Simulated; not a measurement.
**Hf2Si: tests of the settings**

One table from this session's results is given with a row withheld; the runs are named, their logs left out.

Method: DFT r2SCAN, scalar-relativistic, plane waves, PAW for the base; runs at other levels say so in their headings and inputs.

1 further run of the same task is left out (set aside as unsound or not needed).

**Starting point**

It takes space group I4/mcm (No. 140, tetragonal). Conventional cell: a = 6.551 Å, b = 6.551 Å, c = 5.166 Å, α = 90.00°, β = 90.00°, γ = 90.00°. Hf (site symmetry m2m) has 4 Si at 2.79 Å and 3 Hf at 2.90 to 3.11 Å in its first shell of neighbours. Si (site symmetry 422) is surrounded by 2 Si at 2.58 Å and 8 Hf at 2.79 Å.

As a file:

```cif
data_structure
_symmetry_space_group_name_H-M 'I4/mcm'
_symmetry_Int_Tables_number 140
_cell_length_a 6.5507
_cell_length_b 6.5507
_cell_length_c 5.1656
_cell_angle_alpha 90.000
_cell_angle_beta 90.000
_cell_angle_gamma 90.000
_cell_volume 221.67
loop_
_atom_site_label
_atom_site_type_symbol
_atom_site_symmetry_multiplicity
_atom_site_Wyckoff_symbol
_atom_site_fract_x
_atom_site_fract_y
_atom_site_fract_z
_atom_site_occupancy
Hf1 Hf 8 h 0.15649 0.34351 0.00000 1
Si1 Si 4 a 0.00000 0.00000 0.25000 1
```

Source of the structure: the Materials Project (structure only). It is taken as it stands there.

**The base run, which the others are set against**

input.yaml

```yaml
crystal:
  lattice:
    - [-3.275352224, 3.275352224, 2.582823393]
    - [3.275352224, -3.275352224, 2.582823393]
    - [3.275352224, 3.275352224, -2.582823393]
  atoms:
    - { symbol: Hf, position: [0.84351362, 0.65648638, 0.5] }
    - { symbol: Hf, position: [0.34351362, 0.84351362, 0.18702724] }
    - { symbol: Hf, position: [0.15648638, 0.34351362, 0.5] }
    - { symbol: Hf, position: [0.65648638, 0.15648638, 0.81297276] }
    - { symbol: Si, position: [0.75, 0.75, 0.0] }
    - { symbol: Si, position: [0.25, 0.25, 0.0] }
basis:
  ecutwfc: 500
kpoints:
  mp_grid: { grid: [10, 10, 10] }
hamiltonian:
  xc: r2scan
scf:
  occupations: { method: gaussian, width: 0.1 }
output:
  forces: true
  stress: true
  eigenvalues: true
  populations: true
```

Its results, from an earlier run: -10702.5202 eV/atom at zero smearing, pressure 0.45 GPa, largest force 0.012 eV/Å, no gap on the mesh, in 8 SCF cycles and 30 s.

The first run:

input.yaml

```yaml
crystal:
  lattice:
    - [-3.275352224, 3.275352224, 2.582823393]
    - [3.275352224, -3.275352224, 2.582823393]
    - [3.275352224, 3.275352224, -2.582823393]
  atoms:
    - { symbol: Hf, position: [0.84351362, 0.65648638, 0.5] }
    - { symbol: Hf, position: [0.34351362, 0.84351362, 0.18702724] }
    - { symbol: Hf, position: [0.15648638, 0.34351362, 0.5] }
    - { symbol: Hf, position: [0.65648638, 0.15648638, 0.81297276] }
    - { symbol: Si, position: [0.75, 0.75, 0.0] }
    - { symbol: Si, position: [0.25, 0.25, 0.0] }
basis:
  ecutwfc: 420
kpoints:
  mp_grid: { grid: [10, 10, 10] }
hamiltonian:
  xc: lda
scf:
  occupations: { method: gaussian, width: 0.1 }
output:
  forces: true
  stress: true
  eigenvalues: true
  write_density: true
  write_potential: true
  elf: true
  volumetric_format: npy
```

Command:

```console
$ dft run input.yaml --threads 1 --pin off --max-ram 2560MiB --backend cpu --events-out ev --progress --plain --runs-dir out
```

Steps of the session up to this table: Functional: LDA; Functional set to PBE; Functional: PBEsol.

One of the session's tables, all rows but one given; the rest of the session is left out.

```
functional  largest force (eV/Å)
    r2SCAN                 0.012
       LDA                 0.031
       PBE                     ?
    PBEsol                 0.044
```

Estimate the missing values for PBE.

**Answer.** largest force (eV/Å): 0.056. In the column «largest force (eV/Å)» it is the highest.

Wall-clock times with 6 atoms in the input, where recorded: PBEsol single point, 11 s; PBE single point, 11 s; LDA single point, 14 s; r2SCAN single point, 95 s; r2SCAN single point with spin-orbit coupling, 4 min. They ran on one thread of AMD EPYC 9R45 (Zen 5) or virtual AMD Turin (Zen 5). This isn't a like-for-like benchmark. The hosts were shared with other jobs. The program was a development build.
